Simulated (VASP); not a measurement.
Input of a VASP 6.6.1 run:

The input INCAR:

```
  PREC = Accurate
  ENCUT = 520
  EDIFF = 1E-6
  ISMEAR = 0
  SIGMA = 0.1
  LREAL = False
  LASPH = True
  NELM = 100
  ALGO = Fast
  ISIF = 2
  LWAVE = False
  LCHARG = False
  GGA = PE
  NBANDS = 21
```

KPOINTS

```
regular mesh
0
Gamma
  18 18 8
```

Contents of POSCAR:

```
TiH
1.0
    2.8091526294      0.0000000000      0.0000000000
   -1.4045763147      2.4327975401      0.0000000000
    0.0000000000      0.0000000000      5.4539305087
Ti H
2 2
Direct
    0.0000000000      0.0000000000      0.0000000000
    0.0000000000      0.0000000000      0.5000000000
    0.6666666700      0.3333333300      0.7500000000
    0.3333333300      0.6666666700      0.2500000000
```

Potentials or basis: VASP PAW PBE potentials, release 64 (Ti_sv, H).

Run with:

```bash
$ cat potpaw_PBE.64/Ti_sv/POTCAR potpaw_PBE.64/H/POTCAR > POTCAR
$ mpirun -np 1 vasp_std > vasp.out
```

Estimate the pressure.

1.3 GPa.

Predict the band gap on the k mesh.

none (metal or under the smearing width).

Stress tensor (GPa, compression positive):
```
 6.04  0.00  0.00
 0.00  6.04  0.00
 0.00  0.00 -8.03
```

Time and hardware: the PBE single point behind this (4 atoms in its input) took 4.6 min of wall time on one MPI rank of Intel Xeon Platinum 8259CL (Skylake/Cascade Lake). The host was shared with other jobs.
